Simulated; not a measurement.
**NbAs2: a faulty run and its cure**

Intended: NbAs2, PBE, plane waves and PAW. The input:

```yaml
crystal:
  lattice:
    - [4.684, -1.698, 0.0]
    - [4.684, 1.698, 0.0]
    - [-3.83093, 0.0, 6.79326]
  atoms:
    - { symbol: Nb, position: [0.1574, 0.1574, 0.1965] }
    - { symbol: Nb, position: [0.86, 0.86, 0.472] }
    - { symbol: As, position: [0.4059, 0.4059, 0.1084] }
    - { symbol: As, position: [0.5941, 0.5941, 0.8916] }
    - { symbol: As, position: [0.8426, 0.8426, 0.8035] }
    - { symbol: As, position: [0.14, 0.14, 0.528] }
basis:
  ecutwfc: 420
kpoints:
  mp_grid: { grid: [12, 12, 6] }
hamiltonian:
  xc: pbe
scf:
  occupations: { method: gaussian, width: 0.1 }
  max_iter: 89
output:
  forces: true
  stress: true
  eigenvalues: true
```

Command:

```bash
dft run input.yaml --threads 1 --pin off --max-ram 2560MiB --backend cpu --events-out ev --progress --plain --runs-dir out
```

The program printed (HF is the Harris–Foulkes energy, dr2 the density residual in eV):

```text
Pseudopotential: Nb, paw, valence charge 13, recommended cutoff 420 eV (normal)
Pseudopotential: As, paw, valence charge 15, recommended cutoff 420 eV (normal)
Crystal: 6 atoms, lattice volume = 108.059 Å³
Basis set: ecut = 420 eV, 2131 PW (Γ), exchange–correlation on 72×72×108 points (8 copies of the dense FFT grid, shifted against one another)
Bands: 52, of which v1, the nominal top of the filled ones, is band 43 counted from 1 (42 counted from 0)
Symmetry: 2 space group operations
Space group: Cm (ITA 8), of the structure as read, at distance tolerance 4.8e-5 Å
k-points: 242 of 864 (time reversal used)
Initial density: superposition of atomic densities, corrected by the library's trained network
SCF iter   1: HF=-28528.232932 eV  Δρ=6.13e-3  dr2=6.65e-2
SCF iter   2: HF=-28528.227369 eV  Δρ=3.57e-3  dr2=2.24e-2
SCF iter   3: HF=-28528.225373 eV  Δρ=5.70e-4  dr2=5.78e-4
SCF iter   4: HF=-28528.225052 eV  Δρ=3.10e-4  dr2=1.57e-4
SCF iter   5: HF=-28528.225034 eV  Δρ=7.75e-5  dr2=1.23e-5
SCF iter   6: HF=-28528.225130 eV  Δρ=2.21e-5  dr2=9.10e-7
SCF iter   7: HF=-28528.225130 eV  Δρ=7.61e-6  dr2=1.33e-7
SCF iter   8: F=-28528.225130 eV  HF=-28528.225130 eV  Δρ=4.01e-6  dr2=2.72e-8
SCF 1 converged in 8 iterations: F = -28528.225130 eV  dr2 = 2.72e-8
SCF converged after 8 iterations
Free energy (F): -28528.225130 eV
E sigma→0 (E₀):  -28528.216087 eV
Entropy (-TS):   -0.018086 eV (-3.014 meV/atom)
Fermi energy:    14.997210 eV
--- Forces (eV/Å), atoms counted from 1 ---
  atom   1  Nb     0.00775355     0.00000000    -1.97232336
  atom   2  Nb    -1.24388780     0.00000000     1.35400869
  atom   3  As    -0.63999714     0.00000000     1.71273711
  atom   4  As     0.44464018     0.00000000    -0.53915607
  atom   5  As    -0.33930351     0.00000000     0.37624684
  atom   6  As     1.77075766     0.00000000    -0.93142563
--- Stress (GPa, compression-positive) ---
        8.637891      -0.000000       6.491446
       -0.000000       7.295690      -0.000000
        6.491447      -0.000000      10.224409
  P = ⅓ Tr σ = 8.7193 GPa (87.193 kbar)
```

Problem. What is the cause?
A. Cartesian positions typed as fractional ones
B. Two atoms' positions swapped
C. Starting moments far too small
D. A Hubbard U on a species that isn't in the cell
E. An atom left out of the cell, with fixed occupations

Solution. B. Two unlike atoms sit on each other's sites. The cure is the atoms on their own sites.

Fix (which also takes the iteration limit of the reference run):

```diff
 crystal:
   atoms:
-    - { symbol: Nb, position: [0.86, 0.86, 0.472] }
+    - { symbol: Nb, position: [0.8426, 0.8426, 0.8035] }
-    - { symbol: As, position: [0.8426, 0.8426, 0.8035] }
+    - { symbol: As, position: [0.86, 0.86, 0.472] }
 scf:
-  max_iter: 89
```

With the mended input the run converges and gives no gap, a pressure of 2.69 GPa. The faulty run's energy lay 684 meV per atom higher.

Time of the mended run: 100 s on 1 thread of Intel(R) Xeon(R) Processor @ 2.70GHz, on a shared host, peak memory 1.1 GiB.